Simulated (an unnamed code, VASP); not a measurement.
# GaSb in two plane-wave programs, part 5 of 5

Aim: how closely do two programs agree when they are given the same cell, functional and k mesh? Of the first pair: The structure shown is the end of the unnamed-code relaxation below.

VASP 6.6.1 and the unnamed code.

So far. Step 3 (VASP: single point, r2SCAN, cell relaxed in part, pair …): The run ends at a pressure of 2.90 GPa, with forces up to 0.0038 eV/Å. Step 6 (VASP: single point, r2SCAN, start cell, pair 2): The run ends at a pressure of 2.13 GPa, with forces up to 0.093 eV/Å.

**9. VASP: single point, r2SCAN, cell relaxed in part, pair 3 (continued)**

Level of this step: r2SCAN; plane waves and PAW (Ga_d, Sb) (VASP).

From OUTCAR (step 9):

```text
  Total        0.6489695      0.6489695      0.6489695     -0.3151425     -0.3151425     -0.3151425
  in kB       18.5988437     18.5988437     18.5988437     -9.0316814     -9.0316814     -9.0316814
  external PRESSURE =      18.5988437 kB  Pullay stress =       0.0000000 kB

 POSITION                                       TOTAL-FORCE (eV/Angst)
 -----------------------------------------------------------------------------------
      6.17983      6.17983      6.17983         0.001189      0.001189      0.001189
      4.64971      4.64971      4.64971        -0.001189     -0.001189     -0.001189
 -----------------------------------------------------------------------------------
    total drift:                                0.003046      0.003046      0.003046

  FREE ENERGIE OF THE ION-ELECTRON SYSTEM (eV)
  ---------------------------------------------------
  free  energy   TOTEN  =       -37.5869638178 eV

  energy  without entropy=      -37.5869638178  energy(sigma->0) =      -37.58696382

[... 1 part as in an earlier step ...]

[... 2 further parts left out ...]
[key lines of the parts left out:]
E-fermi :   5.3759
```

The run ends at a pressure of 1.86 GPa, with forces up to 0.0021 eV/Å.

**10. Comparison**

What differs besides the data sets and the points named for the pairs above, as far as they apply: the data sets hold 28 valence electrons in the unnamed code (on its PAW soft_1 files) and 18 in VASP. Total energies have different zeros and are not compared.

Compared:

| quantity | unnamed code | VASP | difference |
| --- | --- | --- | --- |
| pressure (GPa) | 1.81 | 1.86 | -0.05 |
| gap on the k mesh (eV) | 0.794 | 0.777 | +0.017 |

A gap on the mesh is an upper bound, since the band edges may lie between its points.

**11. Summary of results**

- difference in gap on the k mesh (single point, r2SCAN, cell relaxed in part, pair 1): 0.018 eV
- r.m.s. force difference (single point, r2SCAN, start cell, pair 2): 0.13 meV/Å
- difference in gap on the k mesh (single point, r2SCAN, cell relaxed in part, pair 3): 0.017 eV

The difference in gap on the k mesh is 0.018 eV (single point, r2SCAN, cell relaxed in part, pair 1), within the 0.08 eV picked in this series as the mark of a large difference. The data sets hold unlike numbers of valence electrons (28 in the unnamed code and 18 in VASP), so part of the differences may come from the potentials. Such differences can come from data sets, numerical settings and the points named under the comparisons, not from the functional's error against experiment.

Measured cost of the runs behind these results (r2SCAN, GaSb, 2 atoms, k-mesh 12×12×12), on shared hosts:

| program | run | cutoff | hardware | wall time |
| --- | --- | --- | --- | --- |
| VASP | SCF | 550 eV | 2 MPI ranks of Intel Xeon Platinum 8259CL at 2.50GHz (Skylake/Cascade Lake) | not given |
| unnamed code | cell relaxation | 500 eV | 4 threads of AMD EPYC 9B45 (Zen 5) | 19 s |

[Lines on the potential files, build, host, timing and source positions are cut from VASP's logs without a mark.]

[Logs are printed without paths, hosts, clocks, repeated set-up lines and the standing remarks that a program may print on its own settings, such as how far it seeks lower states.]

[Hosts, paths, dates, database ids (printed as entryN), source tags and the programs' standing remarks are cut or masked in the printed files.]

[VASP runs that did not converge can be left out without a line of their own.]
